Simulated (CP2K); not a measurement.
# SiTe2 (P-3m1) in CP2K: notebook, part 2 of 2

CP2K 2026.2.

## Step 3: Single point, PBE

Input file site2_scf.inp:

```
&GLOBAL
  PROJECT site2_scf
  RUN_TYPE ENERGY_FORCE
  PRINT_LEVEL LOW
&END GLOBAL
&FORCE_EVAL
  METHOD QS
  STRESS_TENSOR ANALYTICAL
  &DFT
    BASIS_SET_FILE_NAME BASIS_MOLOPT_UZH
    POTENTIAL_FILE_NAME POTENTIAL_UZH
    &MGRID
      CUTOFF 450
      REL_CUTOFF 60
      NGRIDS 4
    &END MGRID
    &QS
      METHOD GPW
      EPS_DEFAULT 1.0E-10
    &END QS
    &KPOINTS
      SCHEME MONKHORST-PACK 8 8 4
      GAMMA_CENTERED T
      SYMMETRY T
      SYMMETRY_BACKEND SPGLIB
    &END KPOINTS
    &SCF
      SCF_GUESS ATOMIC
      EPS_SCF 1.0E-6
      MAX_SCF 100
      ADDED_MOS 12
      CHOLESKY OFF
      EPS_EIGVAL 1.0E-7
      &DIAGONALIZATION ON
        ALGORITHM STANDARD
      &END DIAGONALIZATION
      &MIXING ON
        METHOD BROYDEN_MIXING
        ALPHA 0.4
        BETA 1.5
        NBUFFER 8
      &END MIXING
      &SMEAR ON
        METHOD GAUSSIAN
        SIGMA [eV] 0.02
      &END SMEAR
    &END SCF
    &XC
      &XC_FUNCTIONAL PBE
      &END XC_FUNCTIONAL
    &END XC
    &PRINT
      &KPOINTS ON
      &END KPOINTS
      &MULLIKEN ON
      &END MULLIKEN
      &MO ON
        ENERGIES T
        OCCUPATION_NUMBERS T
        &EACH
          QS_SCF 0
        &END EACH
        ADD_LAST NUMERIC
      &END MO
      &E_DENSITY_CUBE ON
        STRIDE 1
      &END E_DENSITY_CUBE
      &V_HARTREE_CUBE ON
        STRIDE 1
      &END V_HARTREE_CUBE
      &ELF_CUBE ON
        STRIDE 1
      &END ELF_CUBE
    &END PRINT
  &END DFT
  &SUBSYS
    &CELL
      A 3.8004703723 0.0000000000 0.0000000000
      B -1.9002351861 3.2913038887 0.0000000000
      C 0.0000000000 0.0000000000 7.0790864000
      PERIODIC XYZ
    &END CELL
    &COORD
      Te  1.9002351864 1.0971012961 1.6040615139
      Te  -0.0000000002 2.1942025926 5.4750248861
      Si  0.0000000000 0.0000000000 0.0000000000
    &END COORD
    &KIND Te
      BASIS_SET TZVP-MOLOPT-PBE-GTH-q6
      POTENTIAL GTH-PBE-q6
    &END KIND
    &KIND Si
      BASIS_SET TZVP-MOLOPT-PBE-GTH-q4
      POTENTIAL GTH-PBE-q4
    &END KIND
    &PRINT
      &ATOMIC_COORDINATES ON
      &END ATOMIC_COORDINATES
      &CELL ON
      &END CELL
    &END PRINT
  &END SUBSYS
  &PRINT
    &FORCES ON
    &END FORCES
    &STRESS_TENSOR ON
    &END STRESS_TENSOR
  &END PRINT
&END FORCE_EVAL
```

Potentials or basis: POTENTIAL_UZH Te GTH-PBE-q6, Si GTH-PBE-q4; TZVP-MOLOPT-PBE-GTH basis.

Started as:

```bash
$ OMP_NUM_THREADS=1 cp2k.psmp -i site2_scf.inp -o site2_scf.out
```

It converged, with:

```yaml
Free_energy: -551.1670 eV
Pressure: 1.4 GPa
Largest_force: 0.397 eV/Å
Band_gap_on_the_k_mesh: none (metal or under the smearing width)
Mulliken_charges: Te +0.11; Si -0.22 e
```

Forces on the atoms (eV/Å):
```
Te   0.000  0.000  0.397
Te   0.000  0.000 -0.397
Si   0.000  0.000  0.000
```

Stress tensor (GPa, compression positive):
```
0.99 0.00 0.00
0.00 0.99 0.00
0.00 0.00 2.24
```

Levels at points of the mesh, in eV from the Fermi level:
| k point | band 5 | band 6 | band 7 | band 8 | band 9 | band 10 | band 11 | band 12 |
| --- | --- | --- | --- | --- | --- | --- | --- | --- |
| (0.00, 0.00, 0.00) | -0.65 | -0.65 | -0.09 | -0.09 | 0.96 | 3.25 | 3.36 | 3.36 |
| (0.00, 0.00, 0.50) | -0.66 | -0.66 | -0.04 | -0.04 | 1.80 | 3.08 | 3.22 | 3.22 |
| (0.00, 0.50, 0.00) | -3.20 | -2.86 | -1.71 | -0.46 | -0.11 | 2.95 | 4.31 | 5.10 |
| (0.00, 0.50, 0.50) | -2.81 | -2.64 | -1.19 | -0.64 | -0.61 | 2.88 | 4.46 | 4.77 |

Caveat: Mulliken charges move with the basis; this functional lacks dispersion, which binds the layers, so the pressure and a relaxed spacing across them are unreliable; the basis of atomic orbitals isn't converged, which shifts pressures, moduli and gaps. Spin-orbit coupling is left out, which matters for the levels of Te.

## Step 4: Single point, LDA

site2_scf.inp, as its differences from that of step 3:

```diff
@@ -10,3 +10,3 @@
     BASIS_SET_FILE_NAME BASIS_MOLOPT_UZH
-    POTENTIAL_FILE_NAME POTENTIAL_UZH
+    POTENTIAL_FILE_NAME GTH_POTENTIALS
     &MGRID
@@ -44,3 +44,3 @@
         METHOD GAUSSIAN
-        SIGMA [eV] 0.02
+        SIGMA [eV] 0.05
       &END SMEAR
@@ -48,3 +48,7 @@
     &XC
-      &XC_FUNCTIONAL PBE
+      &XC_FUNCTIONAL
+        &LDA_X
+        &END LDA_X
+        &LDA_C_PW
+        &END LDA_C_PW
       &END XC_FUNCTIONAL
@@ -64,11 +68,2 @@
       &END MO
-      &E_DENSITY_CUBE ON
-        STRIDE 1
-      &END E_DENSITY_CUBE
-      &V_HARTREE_CUBE ON
-        STRIDE 1
-      &END V_HARTREE_CUBE
-      &ELF_CUBE ON
-        STRIDE 1
-      &END ELF_CUBE
     &END PRINT
@@ -83,4 +78,5 @@
     &COORD
-      Te  1.9002351864 1.0971012961 1.6040615139
-      Te  -0.0000000002 2.1942025926 5.4750248861
+      SCALED
+      Te  0.6666666667 0.3333333333 0.2265916000
+      Te  0.3333333333 0.6666666667 0.7734084000
       Si  0.0000000000 0.0000000000 0.0000000000
@@ -89,3 +85,3 @@
       BASIS_SET TZVP-MOLOPT-PBE-GTH-q6
-      POTENTIAL GTH-PBE-q6
+      POTENTIAL GTH-PADE-q6
     &END KIND
@@ -93,3 +89,3 @@
       BASIS_SET TZVP-MOLOPT-PBE-GTH-q4
-      POTENTIAL GTH-PBE-q4
+      POTENTIAL GTH-PADE-q4
     &END KIND
@@ -100,2 +96,4 @@
       &END CELL
+      &SYMMETRY ON
+      &END SYMMETRY
     &END PRINT
```

Potentials or basis: GTH_POTENTIALS Te GTH-PADE-q6, Si GTH-PADE-q4; TZVP-MOLOPT-PBE-GTH basis.

Started as:

```bash
$ OMP_NUM_THREADS=1 cp2k.psmp -i site2_scf.inp -o site2_scf.out
```

site2_scf.out:

```text

 CP2K| version string:                                       CP2K version 2026.2
 CP2K| Input file name                                             site2_scf.inp

 GLOBAL| Force Environment number                                              1
 GLOBAL| Basis set file name                                    BASIS_MOLOPT_UZH
 GLOBAL| Potential file name                                      GTH_POTENTIALS
 GLOBAL| MM Potential file name                                     MM_POTENTIAL
 GLOBAL| Coordinate file name                                      __STD_INPUT__
 GLOBAL| Method name                                                        CP2K
 GLOBAL| Project name                                                  site2_scf
 GLOBAL| Run type                                                   ENERGY_FORCE
 GLOBAL| FFT library                                                       FFTW3
 GLOBAL| Diagonalization library                                       ScaLAPACK
 GLOBAL| Cholesky decomposition library                                ScaLAPACK
 GLOBAL| DGEMM library                                                      BLAS
 GLOBAL| Direct generalized diagonalization requested                          F
 GLOBAL| Matrix multiplication library                                 ScaLAPACK
 GLOBAL| Global print level                                                  LOW
 GLOBAL| Total number of message passing processes                             1
 GLOBAL| Number of threads for this process                                    1
 GLOBAL| CPU model name                                                  UNKNOWN

 CELL| Volume [angstrom^3]:                                            88.548773
 CELL| Vector a [angstrom]:       3.800     0.000     0.000   |a| =     3.800470
 CELL| Vector b [angstrom]:      -1.900     3.291     0.000   |b| =     3.800470
[... 545 lines left out ...]
 MO| Sum:                                                              16.000000
 MO| E(Fermi):            0.149155 a.u.          4.058720 eV
 MO| Band gap:            0.071588 a.u.          1.948016 eV

 [... the levels of further k-points ...]

 !-----------------------------------------------------------------------------!
                     Mulliken Population Analysis

 #  Atom  Element  Kind  Atomic population                           Net charge
       1     Te       1          5.890805                              0.109195
       2     Te       1          5.890806                              0.109194
       3     Si       2          4.218389                             -0.218389
 # Total charge                             16.000000                  0.000000

 !-----------------------------------------------------------------------------!

 ENERGY| Total FORCE_EVAL ( QS ) energy [hartree]            -20.433543019833603

 FORCES| Atomic forces [hartree/bohr]
 FORCES|   Atom     x               y               z               |f|
 FORCES|      1 -6.50350728E-09  5.65982860E-09  2.09061842E-03   2.09061842E-03
 FORCES|      2  5.86855811E-09 -1.00207989E-08 -2.09058466E-03   2.09058466E-03
 FORCES|      3  6.34632573E-10  4.36094348E-09 -3.37647589E-08   3.40511311E-08
 FORCES| Sum    -3.16592438E-13 -2.68588906E-14 -4.33455112E-13
 FORCES| Total atomic force                                       5.37434188E-13

 STRESS| Analytical stress tensor [bar]
 STRESS|                        x                   y                   z
 STRESS|      x       -2.49240932374E+04   1.03966378845E-02  -2.28285544722E-02
 STRESS|      y        1.03966378845E-02  -2.49241215407E+04   6.62234296455E-02
 STRESS|      z       -2.28285544722E-02   6.62234296455E-02  -8.59431177930E+03
 STRESS| 1/3 Trace                                            -1.94808421858E+04
 STRESS| Determinant                                          -5.33888212448E+12

 STRESS| Eigenvectors and eigenvalues of the analytical stress tensor [bar]
 STRESS|                        1                   2                   3
 STRESS| Eigenvalues  -2.49241249495E+04  -2.49240898289E+04  -8.59431177900E+03
 STRESS|      x          -0.311531863469      0.950235706571     -0.000001397968
 STRESS|      y           0.950235706562      0.311531863472      0.000004055370
 STRESS|      z          -0.000004289069      0.000000065022      0.999999999991
```

What came out:

| Quantity | Value |
| --- | --- |
| Free energy | -556.0250 eV |
| Pressure | -1.9 GPa |
| Largest force | 0.108 eV/Å |
| Band gap on the k mesh | none (metal or under the smearing width) |
| Mulliken charges | Te +0.11; Si -0.22 e |

Forces on the atoms (eV/Å):
```
Te   0.000  0.000  0.108
Te   0.000  0.000 -0.108
Si   0.000  0.000  0.000
```

Stress tensor (GPa, compression positive):
```
-2.49  0.00  0.00
 0.00 -2.49  0.00
 0.00  0.00 -0.86
```

Caveat: Mulliken charges move with the basis; the basis of atomic orbitals isn't converged, which shifts pressures, moduli and gaps. The run has no spin-orbit coupling, so splittings on Te are missing.

## Step 5: Summary

```tsv
level	potentials or basis	smearing	gap on the mesh (eV)	pressure (GPa)	largest force (eV/Å)
PBEsol	POTENTIAL_UZH Te GTH-PBE-q6, Si GTH-PBE-q4; TZVP-MOLOPT-PBE-GTH basis	gaussian 0.02 eV	none	0.2	0.43
PBE	POTENTIAL_UZH Te GTH-PBE-q6, Si GTH-PBE-q4; TZVP-MOLOPT-PBE-GTH basis	gaussian 0.02 eV	none	1.4	0.40
LDA	GTH_POTENTIALS Te GTH-PADE-q6, Si GTH-PADE-q4; TZVP-MOLOPT-PBE-GTH basis	gaussian 0.05 eV	none	-1.9	0.11
```

Alike in all rows: task single point; no spin polarisation; cell as given; k mesh 8 × 8 × 4.

Caveats: the basis of atomic orbitals isn't converged, which shifts pressures, moduli and gaps; this functional lacks dispersion, which binds the layers, so the pressure and a relaxed spacing across them are unreliable (some runs); the potentials were made for another functional, which shifts forces and pressure (some runs).

Absolute energies hang on the potentials; compare differences alone.
